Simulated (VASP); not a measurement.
The system is HoSe.

```
Ho Se
1.0
     0.00000    2.84000    2.84000
     2.84000    0.00000    2.84000
     2.84000    2.84000    0.00000
Ho Se
1 1
Cartesian
  0.0000 0.0000 0.0000
  2.8400 2.8400 2.8400
```

| Item | Value |
| --- | --- |
| Program | VASP 6.6.1 |
| Task | relaxation of cell and atoms |
| Functional | PBE |
| Potentials or basis | VASP PAW PBE potentials, release 64 (Ho, Se) |
| Cutoff | 600 eV |
| k mesh | 6 × 6 × 6 |
| Occupations | fermi-dirac, width 0.05 eV |
| Spin | collinear spin, ferromagnetic start |
| Starting moments | [4.0, 0.0] μB |

At the start: pressure 6.1 GPa; volume 22.91 Å³/atom.

Question: How do energy, volume and symmetry change on relaxing?

Answer: Over 3 steps the energy falls by 36.5 meV/atom and the volume is 24.98 Å³/atom (+9.1 %); space group Fm-3m (No. 225, to 0.05 Å); moment 3.33 μB per cell.

The path:
| step | energy change (eV) | largest force (eV/Å) | pressure (GPa) | volume (Å³) |
| --- | --- | --- | --- | --- |
| 1 | 0.0000 | 0.0000 | 6.10 | 45.81 |
| 2 | -0.0613 | 0.0000 | -1.95 | 51.84 |
| 3 | -0.0730 | 0.0000 | 0.02 | 49.96 |

Final structure:
```
Ho Se
1.0
     0.00000    2.92321    2.92321
     2.92321    0.00000    2.92321
     2.92321    2.92321    0.00000
Ho Se
1 1
Cartesian
  0.0000 0.0000 0.0000
  2.9232 2.9232 2.9232
```

Caveat: the magnetic or orbital state may not be the lowest; without U or exact exchange the f levels are misplaced, which can close gaps and shift moments and volumes.

Timing: the PBE cell relaxation behind this (2 atoms in its input) took 2.6 min of wall time on one MPI rank of Intel Xeon 6975P-C (Granite Rapids). Command: `mpirun -np 1 vasp_std > vasp.out`. The host was shared, so the time is rough.
